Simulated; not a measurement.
# TiNi: single point with PBE

Crystal: TiNi.

```xyz
2
Lattice="2.9881 0.0000 0.0000 0.0000 2.9881 0.0000 0.0000 0.0000 2.9881" Properties=species:S:1:pos:R:3 pbc="T T T"
Ni    0.0000    0.0000    0.0000
Ti    1.4940    1.4940    1.4940
```

The cell comes from a database or a generator and needn't be the stable form of this composition.

```json
{"Program": "unnamed code", "Task": "single point", "Functional": "PBE", "Potentials or basis": "built-in PAW", "Cutoff": "420 eV (not typed: the program's choice for these potentials)", "k mesh": "9 × 9 × 9", "Occupations": "gaussian, width 0.021 eV", "Spin": "collinear spin, ferromagnetic start", "Starting moments": "[1.0, 1.0] μB"}
```

```json
{"Pressure": "3.9 GPa", "Band gap on the k mesh": "none (metal or under the smearing width)", "Net moment": "0.35 μB per cell", "Absolute moment": "0.35 μB per cell", "Site moments": "Ni +0.15; Ti +0.14 μB"}
```

Levels at points of the mesh, in eV from the Fermi level:
Spin up:
| k point | band 13 | band 14 | band 15 | band 16 | band 17 | band 18 |
| --- | --- | --- | --- | --- | --- | --- |
| (0.00, 0.00, 0.00) | -2.05 | -2.05 | 0.36 | 0.36 | 2.53 | 2.53 |
Spin down:
```csv
k point,band 10,band 11,band 12,band 13,band 14,band 15,band 16,band 17,band 18,band 19
"(0.00, 0.00, 0.00)",-3.84,-3.84,-1.96,-1.96,-1.96,0.54,0.54,2.67,2.67,2.67
```

Wall time 2.9 s on 2 threads of Intel(R) Xeon(R) Platinum 8259CL CPU @ 2.50GHz (Skylake/Cascade Lake), on a shared host, peak memory 0.4 GiB.
